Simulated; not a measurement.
# MnPt (P4/mmm): notebook

One crystal, MnPt, is run at these levels: PBE; tasks: single point.

Program: an electronic-structure code. These are calculated values, not measurements. Logs are shortened: lines on timing, memory, paths and dates and some standing lists are left out, and cuts for length are marked.

### Step 1. Starting point

The structure is tetragonal, space group P4/mmm (No. 123). Conventional cell: a = 2.830 Å, b = 2.830 Å, c = 3.660 Å, α = 90.00°, β = 90.00°, γ = 90.00°. Pt (site symmetry 4/mmm) has 8 Mn at 2.71 Å and 4 Pt at 2.83 Å as nearest neighbours. Around Mn (site symmetry 4/mmm) lie 8 Pt at 2.71 Å and 4 Mn at 2.83 Å.

### Step 2. Single point, PBE, collinear spin, ferromagnetic start

The input, input.yaml:

```yaml
crystal:
  lattice:
    - [2.83, 0.0, 0.0]
    - [0.0, 2.83, 0.0]
    - [0.0, 0.0, 3.66]
  atoms:
    - { symbol: Pt, position: [0.5, 0.5, 0.5] }
    - { symbol: Mn, position: [0.0, 0.0, 0.0], spin: 4.0 }
hamiltonian:
  xc: pbe
  pseudopotentials: { kind: paw }
magnetization:
  spin_polarized: true
kpoints:
  mp_grid: { grid: [9, 9, 7] }
scf:
  occupations: { method: gaussian, width: 0.025 }
output:
  forces: true
  stress: true
  eigenvalues: true
```

Potentials or basis: built-in PAW.

Launch:

```bash
$ dft run input.yaml --threads 2 --pin off --max-ram 5632MiB --backend cpu --events-out ev --progress --plain --runs-dir out
```

Standard output:

```text
Warning: RAYON_NUM_THREADS=2 ignored (pool sized by the plan → 2); use --threads N
Engine: dft, aarch64-unknown-linux-gnu
Pseudopotentials: kind: paw
Pseudopotential: Pt, paw, valence charge 18, recommended cutoff 420 eV (normal), Pt.paw
Pseudopotential: Mn, paw, valence charge 15, recommended cutoff 420 eV (normal), Mn.paw
Functional definition: PBE
  parameter kappa = 0.804
  parameter beta = 0.06672455060314922
  exchange = pbe_x(kappa = kappa, mu = beta*pi^2/3)
  correlation = pbe_c(beta = beta)
Crystal: 2 atoms, lattice volume = 29.313 Å³
Basis set: ecut = 420 eV, 545 PW (Γ), exchange–correlation on 40×40×50 points (8 copies of the dense FFT grid, shifted against one another)
Bands: 23, of which v1, the nominal top of the filled ones, is band 17 counted from 1 (16 counted from 0)
Symmetry: 16 space group operations
Space group: P4/mmm (ITA 123), of the structure as read, at distance tolerance 3.1e-5 Å
Magnetic group: BNS 123.339 (UNI 999), of the structure as read, at distance tolerance 3.1e-5 Å
k-points: 60 of 567
Non-local potential: Pt, projectors of the file, l = 0: 3, l = 1: 2, l = 2: 2, l = 3: 1
Non-local potential: Mn, projectors of the file, l = 0: 3, l = 1: 2, l = 2: 3, l = 3: 1
PAW form: soft (Blöchl's): semilocal exchange-correlation on the pseudo side does not see the compensation charge
PAW one-centre angular grid: Pt, 590 points (default); XC on 64 Gauss nodes
PAW one-centre angular grid: Mn, 590 points (default); XC on 64 Gauss nodes
Initial density: superposition of atomic densities (chi_scale 0.1, normalization cell)
Starting moments: Σ|m| = 4 μB on 1 of 2 sites
Initial wavefunctions: pseudopotential atomic-orbital guess
Functional: x = pbe(κ = 0.804, μ = 0.2195149727645171), c = pbe(β = 0.06672455060314922)
SCF iter   1: F=—  HF=-16422.650063 eV  |F-HF|=—  |Δ(HF+E_count)|=         —  Δρ=6.48e-2 (↑4.40e-2 ↓6.48e-2)  dr2=4.27e0  dr2_m=9.76e-2  M=3.712 μB ∫|m|=3.765 μB  β_m=0.30  ethr=3.10e-3  ⟨swp⟩=4.8  Hψ=10313  notcnv=0
Mixer restart at iter 1: flushing history
preconditioner: auto → none  [metal: Δε(μ)=0.009 eV  Ē_g=8.886 eV  σ=0.025 eV  W_gap=0.20  n_scr=6 (ndim 8)  ℏωp=28.3 eV  f_vac=0.000  D(μ)=2.98/eV (n_scr^D=36)  sad-step TF]
SCF iter   2: F=—  HF=-16422.388691 eV  |F-HF|=—  |Δ(HF+E_count)|=   2.61e-1  Δρ=3.89e-2 (↑1.96e-2 ↓3.89e-2)  dr2=1.23e0  dr2_m=4.01e-2  M=3.963 μB ∫|m|=4.016 μB  β_m=0.45  ethr=3.10e-3  ⟨swp⟩=2.0  Hψ=4318  notcnv=0  defer=190
SCF iter   3: F=—  HF=-16422.426481 eV  |F-HF|=—  |Δ(HF+E_count)|=   3.78e-2  Δρ=1.34e-2 (↑1.34e-2 ↓1.14e-2)  dr2=2.44e-2  dr2_m=3.19e-2  M=4.170 μB ∫|m|=4.242 μB  β_m=0.62  ethr=3.10e-3  ⟨swp⟩=2.0  Hψ=4270  notcnv=0  defer=190
SCF iter   4: F=—  HF=-16422.450703 eV  |F-HF|=—  |Δ(HF+E_count)|=         —  Δρ=1.12e-2 (↑1.12e-2 ↓6.11e-3)  dr2=2.65e-2  dr2_m=1.47e-2  M=4.203 μB ∫|m|=4.290 μB  β_m=0.62  ethr=7.38e-5  ⟨swp⟩=2.2  Hψ=6047  notcnv=0  defer=175
Mixer restart at iter 4: flushing history
SCF iter   5: F=—  HF=-16422.467943 eV  |F-HF|=—  |Δ(HF+E_count)|=   1.72e-2  Δρ=1.07e-2 (↑1.07e-2 ↓3.76e-3)  dr2=6.04e-2  dr2_m=3.60e-3  M=4.137 μB ∫|m|=4.233 μB  β_m=0.47  ethr=7.38e-5  ⟨swp⟩=3.0  Hψ=5783  notcnv=0  defer=174
SCF iter   6: F=—  HF=-16422.454185 eV  |F-HF|=—  |Δ(HF+E_count)|=   1.38e-2  Δρ=2.75e-3 (↑2.75e-3 ↓2.09e-3)  dr2=1.18e-3  dr2_m=1.27e-3  M=4.178 μB ∫|m|=4.274 μB  β_m=0.55  ethr=7.38e-5  ⟨swp⟩=3.0  Hψ=5457  notcnv=0  defer=175
SCF iter   7: F=—  HF=-16422.455603 eV  |F-HF|=—  |Δ(HF+E_count)|=   1.42e-3  Δρ=6.18e-4 (↑5.87e-4 ↓6.18e-4)  dr2=1.14e-4  dr2_m=6.68e-5  M=4.170 μB ∫|m|=4.271 μB  β_m=0.78  ethr=3.56e-6  ⟨swp⟩=2.0  Hψ=4392  notcnv=0  defer=175
SCF iter   8: F=—  HF=-16422.455802 eV  |F-HF|=—  |Δ(HF+E_count)|=   1.99e-4  Δρ=4.41e-4 (↑4.41e-4 ↓2.12e-4)  dr2=2.04e-5  dr2_m=2.55e-5  M=4.161 μB ∫|m|=4.265 μB  β_m=0.81  ethr=3.45e-7  ⟨swp⟩=2.0  Hψ=4472  notcnv=0  defer=175
SCF iter   9: F=—  HF=-16422.455792 eV  |F-HF|=—  |Δ(HF+E_count)|=   1.00e-5  Δρ=1.46e-4 (↑1.41e-4 ↓1.46e-4)  dr2=2.75e-5  dr2_m=1.05e-6  M=4.162 μB ∫|m|=4.266 μB  β_m=0.62  ethr=6.19e-8  ⟨swp⟩=2.0  Hψ=4329  notcnv=0  defer=175
SCF iter  10: F=—  HF=-16422.455788 eV  |F-HF|=—  |Δ(HF+E_count)|=   4.38e-6  Δρ=3.88e-5 (↑3.88e-5 ↓3.58e-5)  dr2=1.87e-6  dr2_m=1.58e-8  M=4.161 μB ∫|m|=4.265 μB  β_m=0.64  ethr=6.19e-8  ⟨swp⟩=2.0  Hψ=3669  notcnv=0  defer=175
SCF iter  11: F=—  HF=-16422.455788 eV  |F-HF|=—  |Δ(HF+E_count)|=   9.54e-9  Δρ=8.49e-6 (↑8.49e-6 ↓5.70e-6)  dr2=6.41e-8  dr2_m=1.91e-9  M=4.161 μB ∫|m|=4.266 μB  β_m=0.80  ethr=5.67e-9  ⟨swp⟩=1.6  Hψ=3168  notcnv=0  defer=175
SCF iter  12: F=-16422.455788 eV  HF=-16422.455788 eV  |F-HF|=7.93e-10  |Δ(HF+E_count)|=   1.79e-8  Δρ=1.04e-6 (↑1.04e-6 ↓7.46e-7)  dr2=8.67e-10  dr2_m=3.64e-11  M=4.161 μB ∫|m|=4.266 μB  ethr=1.94e-10  ⟨swp⟩=5.3  Hψ=10184  notcnv=0
SCF 1 converged in 12 iterations: F = -16422.455788 eV  dr2 = 8.67e-10
SCF converged after 12 iterations
Magnetization: 4.1614 μB (18.5807 up, 14.4193 down)
Absolute magnetization: 4.2666 μB (∫|ρ↑−ρ↓|, with the PAW one-centre terms)
Spin contamination: 0.1037 ħ² per cell (⟨S²⟩ above its minimum at these occupations)
Per-site moments (μB) at R_I (Å): [(0.36589956765755666, 1.1185787683205417), (3.7278558888271776, 1.1185787683205417)]
Free energy (F): -16422.455788 eV
Harris-Foulkes:  -16422.455788 eV  (|F-HF|=7.93e-10)
Internal energy: -16422.455142 eV  (E = F + TS)
E sigma→0 (E₀):  -16422.455465 eV
Entropy (-TS):   -0.000646 eV (-0.323 meV/atom)
Fermi energy:    19.423581 eV
--- Per-component energies (eV) ---
  E_band       = -370.065198
  E_kinetic    = 939.583830
  E_local      = -3343.011716  (includes V_loc(G=0)·N_el)
  E_nonlocal   = 446.652029
  E_hartree    = 1313.311755
  E_xc         = -375.018744
  E_vxc        = -447.708566  (∫ρ·V_xc dr)
  E_paw        = -10757.426736  (= ΣΔE_a)
  E_vpaw       = -592.205288  (= ΣTr[D̂ρ^β])
  E_aug_tail   = 0.000181  (compensation charges beyond the density's cutoff)
  E_ewald      = -4646.545741
  E_smearing   = -0.000646  (= −TS)
  E_closure    = -0.000000  (closes the sum)
  Σ components = -16422.455788   (vs F -16422.455788, Δ=0.00e0)
--- Forces (eV/Å), atoms counted from 1 ---
  atom   1  Pt     0.00000000    -0.00000000     0.00000000
  atom   2  Mn    -0.00000000     0.00000000     0.00000000
  max |Σ_I F_I| component: 1.26e-29 eV/Å
--- Stress (GPa, compression-positive) ---
        5.897148       0.000000       0.000000
        0.000000       5.897148       0.000000
        0.000000       0.000000       1.528100
  P = ⅓ Tr σ = 4.4408 GPa (44.408 kbar)
--- Band table (eV; the first three rows and the last of 120) ---
  k-point 0 ↑: bands = ["-79.0625", "-61.5919", "-33.3058", "-33.2249", "-33.2249", "-30.3013", "-30.3013", "-30.2786", "10.1289", "13.3869", "13.5600", "16.1520", "16.1520", "16.7953", "17.4388", "18.0826", "18.9920", "19.3325", "19.3325", "22.3401", "29.6931", "29.8760", "29.8760"]
  k-point 1 ↑: bands = ["-79.0625", "-61.5919", "-33.3056", "-33.2245", "-33.2245", "-30.3018", "-30.3018", "-30.2818", "10.3986", "13.5005", "13.6555", "16.2469", "16.2469", "16.6503", "17.5057", "17.9742", "18.9119", "19.0673", "19.0673", "21.1197", "30.4471", "30.4471", "31.2202"]
  k-point 2 ↑: bands = ["-79.0625", "-61.5919", "-33.3053", "-33.2233", "-33.2233", "-30.3031", "-30.3031", "-30.2891", "11.1414", "13.7571", "13.9089", "16.2876", "16.5297", "16.5297", "17.6830", "17.6933", "18.4373", "18.4373", "18.6950", "19.0029", "31.9662", "31.9662", "33.9620"]
  k-point 59 ↓: bands = ["-78.8087", "-57.4934", "-33.1085", "-33.1081", "-32.9850", "-26.3881", "-26.3879", "-26.3005", "14.1535", "14.9780", "15.0483", "17.2272", "18.4267", "18.5324", "18.7298", "20.0779", "21.5796", "22.4028", "25.3555", "27.0042", "27.0143", "28.1770", "28.9017"]
```

Run time: 4 s. Hardware: 2 threads of Arm Neoverse V1, shared host; peak memory 0.35 GiB.

What came out:

| Item | Value |
| --- | --- |
| Free energy | -16422.4558 eV |
| Pressure | 4.4 GPa |
| Band gap on the k mesh | none (metal or under the smearing width) |
| Net moment | 4.16 μB per cell |
| Absolute moment | 4.27 μB per cell |
| Site moments | Pt +0.37; Mn +3.73 μB |

The run has no spin-orbit coupling, so splittings on Pt are missing.

### Step 3. Single point, PBE, collinear spin, ferromagnetic start

Changes to input.yaml since step 2:

```diff
@@ -16,3 +16,3 @@
 scf:
-  occupations: { method: gaussian, width: 0.025 }
+  occupations: { method: gaussian, width: 0.026 }
 output:
@@ -21 +21,5 @@
   eigenvalues: true
+  write_density: true
+  write_potential: true
+  elf: true
+  volumetric_format: npy
```

Potentials or basis: built-in PAW.

Launch:

```bash
$ dft run input.yaml --threads 2 --pin off --max-ram 5632MiB --backend cpu --events-out ev --progress --plain --runs-dir out
```

Run time: 4.6 s. Hardware: 2 threads of Arm Neoverse V1, shared host; peak memory 0.36 GiB.

It converged, with:

- Free energy: -16422.4558 eV
- Pressure: 4.4 GPa
- Band gap on the k mesh: none (metal or under the smearing width)
- Net moment: 4.16 μB per cell
- Absolute moment: 4.27 μB per cell
- Site moments: Pt +0.37; Mn +3.73 μB

Stress tensor (GPa, compression positive):
```
5.91 0.00 0.00
0.00 5.91 0.00
0.00 0.00 1.52
```

Levels at points of the mesh, in eV from the Fermi level:
Spin up:
| k point | band 17 | band 18 | band 19 | band 20 | band 21 | band 22 |
| --- | --- | --- | --- | --- | --- | --- |
| (0.00, 0.00, 0.00) | -0.43 | -0.09 | -0.09 | 2.92 | 10.27 | 10.45 |
Spin down:
| k point | band 11 | band 12 | band 13 | band 14 | band 15 | band 16 | band 17 | band 18 |
| --- | --- | --- | --- | --- | --- | --- | --- | --- |
| (0.00, 0.00, 0.00) | -5.29 | -2.31 | -2.31 | -1.05 | 0.50 | 1.70 | 2.53 | 2.64 |
